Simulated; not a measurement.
MoSeS (P3m1) from a database of computed structures at its r2SCAN+rVV10 geometry, run at 4 levels of theory. No magnetic order and no zero-point or thermal motion.

The PBE+SOC input:
```yaml
crystal:
  lattice:
    - [3.2364731003, 0.0, 0.0]
    - [-1.6182365501, 2.8028679235, 0.0]
    - [0.0, 0.0, 12.7674018962]
  atoms:
    - { symbol: Mo, position: [0.3333333333, 0.6666666667, 0.050675123] }
    - { symbol: Mo, position: [0.6666666667, 0.3333333333, 0.5511926639] }
    - { symbol: Se, position: [0.3333333333, 0.6666666667, 0.6828729846] }
    - { symbol: Se, position: [0.3333333333, 0.6666666667, 0.4195135833] }
    - { symbol: S, position: [0.6666666667, 0.3333333333, -0.0696554719] }
    - { symbol: S, position: [0.6666666667, 0.3333333333, 0.1710051172] }
kpoints:
  mp_grid: { grid: [12, 12, 2] }
  band_path:
    path:
      - [0.0, 0.0, 0.0]
      - [0.5, 0.0, 0.0]
      - [0.3333333333, 0.3333333333, 0.0]
      - [0.0, 0.0, 0.5]
      - [0.5, 0.0, 0.5]
      - [0.3333333333, 0.3333333333, 0.5]
      - [0.333333, 0.333333, -0.007812]
    npoints: 1
hamiltonian:
  xc: pbe
scf:
  occupations: { method: fermi_dirac, width: 0.02 }
  n_extra_bands: 10
magnetization:
  noncollinear: true
  spin_orbit: true
output:
  forces: true
  stress: true
  eigenvalues: true
```

Main results, then, where recorded, the levels near the gap in eV from the Fermi energy (columns number the bands from 0), one row a point of the path (Γ, M, K, A, L, H, H–K (0.98)):
```
Crystal: 6 atoms, lattice volume = 115.818 Å³
Symmetry: 6 space group operations + 6 with time reversal
Magnetic group: BNS 156.50 (UNI 1280)
```
```
Basis set: ecut = 420 eV, 2299 PW (Γ)
Bands: 82, of which v1, the nominal top of the filled ones, is band 72 counted from 1 (71 counted from 0)
k-points: 38 of 288 (time reversal used)
Free energy (F): -22661.578005 eV
Fermi energy:    11.724225 eV
--- Forces (eV/Å), atoms counted from 1 ---
  atom   1  Mo      0.00000      0.00000      0.00142
  atom   2  Mo      0.00000      0.00000    -0.00068
  atom   3  Se      0.00000      0.00000      0.20939
  atom   4  Se      0.00000      0.00000    -0.21360
  atom   5  S       0.00000      0.00000    -0.10172
  atom   6  S       0.00000      0.00000      0.10522
--- Stress (GPa, compression-positive) ---
        2.051494       0.000000       0.000000
        0.000000       2.051494       0.000000
        0.000000       0.000000       3.540979
  P = ⅓ Tr σ = 2.5480 GPa (25.480 kbar)
```
```tsv
band_66	band_67	band_68	band_69	band_70	band_71	band_72	band_73	band_74	band_75	band_76	band_77
-1.340	-1.340	-1.304	-1.304	-0.280	-0.280	1.468	1.468	1.547	1.547	1.812	1.812
-1.740	-1.740	-1.247	-1.247	-0.945	-0.945	0.924	0.924	1.430	1.430	1.659	1.659
-2.665	-2.635	-1.271	-1.122	-0.529	-0.352	0.306	0.309	1.233	1.247	1.558	1.587
-1.390	-1.390	-0.520	-0.520	-0.497	-0.497	1.467	1.467	1.546	1.546	1.814	1.814
-1.720	-1.720	-1.250	-1.250	-0.952	-0.952	0.923	0.923	1.461	1.461	1.656	1.656
-2.761	-2.735	-1.270	-1.119	-0.549	-0.371	0.306	0.309	1.239	1.261	1.972	1.982
-2.665	-2.635	-1.271	-1.122	-0.529	-0.352	0.306	0.309	1.233	1.247	1.558	1.587
```

PBE+SOC gives an indirect gap of 0.59 eV, from Γ to K; the least direct gap is 0.66 eV at K.

Question: In the first input these blocks are replaced (the band path and keys that only write files left aside):
```yaml
hamiltonian:
  xc: r2scan
scf:
  occupations: { method: fixed }
  n_extra_bands: 5
```
(magnetization left out)
What comes out?

Answer:
```
Basis set: ecut = 500 eV, 2909 PW (Γ)
Bands: 41, of which v1, the nominal top of the filled ones, is band 36 counted from 1 (35 counted from 0)
k-points: 38 of 288 (time reversal used)
Free energy (F): -22708.159467 eV
Fermi energy:    11.302279 eV
--- Forces (eV/Å), atoms counted from 1 ---
  atom   1  Mo      0.00000      0.00000      0.00150
  atom   2  Mo      0.00000      0.00000    -0.00091
  atom   3  Se      0.00000      0.00000    -0.04303
  atom   4  Se      0.00000      0.00000      0.03787
  atom   5  S       0.00000      0.00000      0.05561
  atom   6  S       0.00000      0.00000    -0.05104
--- Stress (GPa, compression-positive) ---
        1.254967       0.000000       0.000000
        0.000000       1.254967       0.000000
        0.000000       0.000000       1.112243
  P = ⅓ Tr σ = 1.2074 GPa (12.074 kbar)
```
```tsv
band_33	band_34	band_35	band_36	band_37	band_38
-1.165	-1.062	0.000	1.935	1.935	2.226
-1.499	-0.998	-0.789	1.317	1.815	2.058
-2.528	-0.944	-0.180	0.654	1.616	2.000
-1.293	-0.265	-0.228	1.934	1.934	2.228
-1.479	-1.001	-0.797	1.315	1.845	2.055
-2.631	-0.942	-0.198	0.655	1.623	2.418
-2.528	-0.944	-0.180	0.654	1.616	2.001
```
The r2SCAN gap is indirect, 0.65 eV (Γ to K), below the direct gap of 0.83 eV at K. The mean pressure at these positions is +1.21 GPa, compression counted positive.

Question: Another run on the same cell gave
```
Basis set: ecut = 420 eV, 2299 PW (Γ)
Bands: 41, of which v1, the nominal top of the filled ones, is band 36 counted from 1 (35 counted from 0)
k-points: 14 of 72 (time reversal used)
hybrid outer 1: dexx = +2.616e-2 eV, tail = 1.30e-4 eV
hybrid outer 2: dexx = +2.625e-6 eV, tail = 4.56e-8 eV, Δε = 2.46e-3 eV, ΔF = 1.17e-2 eV/Å
hybrid outer 3: dexx = +2.319e-9 eV, tail = 9.52e-11 eV, Δε = 1.20e-4 eV, ΔF = 2.22e-4 eV/Å
Free energy (F): -22666.862339 eV
Fermi energy:    11.055689 eV
--- Forces (eV/Å), atoms counted from 1 ---
  atom   1  Mo      0.00000      0.00000      0.00143
  atom   2  Mo      0.00000      0.00000    -0.00091
  atom   3  Se      0.00000      0.00000    -0.37308
  atom   4  Se      0.00000      0.00000      0.36883
  atom   5  S       0.00000      0.00000      0.38675
  atom   6  S       0.00000      0.00000    -0.38301
--- Stress (GPa, compression-positive) ---
       -2.450509       0.000000       0.000000
        0.000000      -2.450509       0.000000
        0.000000       0.000000      -1.305770
  P = ⅓ Tr σ = -2.0689 GPa (-20.689 kbar)
```
```tsv
band_33	band_34	band_35	band_36	band_37	band_38
-1.255	-1.142	0.000	2.484	2.484	2.777
-1.643	-1.081	-0.772	1.814	2.344	2.591
-2.675	-0.927	-0.119	0.991	2.066	2.531
-1.286	-0.274	-0.258	2.483	2.483	2.780
-1.621	-1.083	-0.779	1.812	2.378	2.588
-2.783	-0.924	-0.137	0.991	2.073	2.957
-2.676	-0.927	-0.119	0.991	2.066	2.531
```
Which level of theory gave it?

Answer: It is HSE06, judged by the exchange loop and the size of the gap (a near hybrid could fit too), on 6×6×2; the blocks that differ from the first input, but for the band path:
```yaml
kpoints:
  mp_grid: { grid: [6, 6, 2] }
hamiltonian:
  xc: hse06
scf:
  occupations: { method: fixed }
  n_extra_bands: 5
```
(magnetization left out)
The HSE06 gap is indirect, 0.99 eV (Γ to K), below the direct gap of 1.11 eV at K. With the atoms held, the mean pressure is -2.1 GPa (compression positive). The stress of a hybrid is loosely converged here.

Question: Another run on the same cell gave
```
Basis set: ecut = 420 eV, 2299 PW (Γ)
Bands: 41, of which v1, the nominal top of the filled ones, is band 36 counted from 1 (35 counted from 0)
k-points: 14 of 72 (time reversal used)
hybrid outer 1: dexx = +3.817e-2 eV, tail = 1.58e-4 eV
hybrid outer 2: dexx = +1.173e-5 eV, tail = 1.07e-7 eV, Δε = 2.96e-3 eV, ΔF = 1.32e-2 eV/Å
hybrid outer 3: dexx = +3.258e-9 eV, tail = 4.85e-10 eV, Δε = 1.40e-4 eV, ΔF = 1.90e-4 eV/Å
Free energy (F): -22666.307451 eV
Fermi energy:    10.721028 eV
--- Forces (eV/Å), atoms counted from 1 ---
  atom   1  Mo      0.00000      0.00000      0.00136
  atom   2  Mo      0.00000      0.00000    -0.00096
  atom   3  Se      0.00000      0.00000    -0.36515
  atom   4  Se      0.00000      0.00000      0.36085
  atom   5  S       0.00000      0.00000      0.37748
  atom   6  S       0.00000      0.00000    -0.37366
--- Stress (GPa, compression-positive) ---
       -2.553806       0.000000       0.000000
        0.000000      -2.553806       0.000000
        0.000000       0.000000      -1.293502
  P = ⅓ Tr σ = -2.1337 GPa (-21.337 kbar)
```
```tsv
band_33	band_34	band_35	band_36	band_37	band_38
-1.277	-1.186	0.000	3.169	3.169	3.468
-1.678	-1.105	-0.779	2.491	3.041	3.283
-2.713	-0.938	-0.120	1.634	2.739	3.212
-1.294	-0.285	-0.264	3.168	3.168	3.471
-1.655	-1.107	-0.787	2.489	3.076	3.280
-2.823	-0.935	-0.139	1.634	2.746	3.651
-2.713	-0.938	-0.120	1.634	2.739	3.212
```
Which level of theory gave it?

Answer: It is PBE0, judged by the exchange loop and the size of the gap (a near hybrid could fit too), on 6×6×2; the blocks that differ from the first input, but for the band path:
```yaml
kpoints:
  mp_grid: { grid: [6, 6, 2] }
hamiltonian:
  xc: pbe0
scf:
  occupations: { method: fixed }
  n_extra_bands: 5
```
(magnetization left out)
PBE0 gives an indirect gap of 1.63 eV, from Γ to K; the least direct gap is 1.75 eV at K. The mean pressure at these positions is -2.1 GPa, compression counted positive. (The program warns that its thresholds are loose for a hybrid's stress.)

Small level splittings and stresses of the hybrids carry the error of their coarser meshes.

Totals of different functionals, or with and without spin-orbit coupling, can't be compared.

Only the levels marked +SOC include spin-orbit coupling.

Time and hardware: 7 timed runs behind this (inputs of 6 atoms) took 2.6 to 70 s of wall time each (median 33 s), on 4 threads of AMD EPYC 9R45 (Zen 5). Among them: PBE band structure, 2.6 s; r2SCAN single point, 4 s; r2SCAN+rVV10 relaxation, 33 s; PBE0 single point, 44 s; HSE06 single point, 44 s. Launch command: `dft run input.yaml --threads 4 --pin off --max-ram 5529MiB --backend cpu --events-out ev --progress --plain --runs-dir out`. The times give a sense of scale, and aren't a controlled comparison. The hosts were shared with other jobs. The program was a development build.
